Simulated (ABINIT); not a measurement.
Crystal: NbRu.

```xyz
2
Lattice="3.0000 0.0000 0.0000 0.0000 3.0000 0.0000 0.0000 0.0000 3.3800" Properties=species:S:1:pos:R:3 pbc="T T T"
Ru    1.5000    1.5000    1.6900
Nb    0.0000    0.0000    0.0000
```

Base run:

```yaml
Program: ABINIT 10.8.3 (patched build)
Functional: BLYP
Potentials_or_basis: JTH PAW PBE v2.0
Cutoff: 517 eV
k_mesh: 9 × 9 × 8
Occupations: fermi-dirac, width 0.05 eV
Spin: no spin polarisation
```

Its results: band gap on the k mesh none (metal or under the smearing width); pressure 23.0 GPa.

Problem. After a change of settings the same cell gave: band gap on the k mesh none (metal or under the smearing width); pressure 15.2 GPa. Which change was it?
A. functional from BLYP to LDA
B. functional from BLYP to r2SCAN
C. functional from BLYP to revPBE
D. functional from BLYP to PBEsol

Solution. C.

Caveats: the PAW data sets were made with another functional, which shifts forces and pressure a little.

Runs at the PBE level aren't shown here.

Time and hardware: 10 timed runs behind this (inputs of 2 atoms) needed 36 s to 2.3 min of wall time each (median 43 s), on one thread of Arm Neoverse V1. Among them: LDA single point, 36 s; SCAN single point, 2.3 min. Each time covers all that its run computed. The hosts were shared with other jobs.
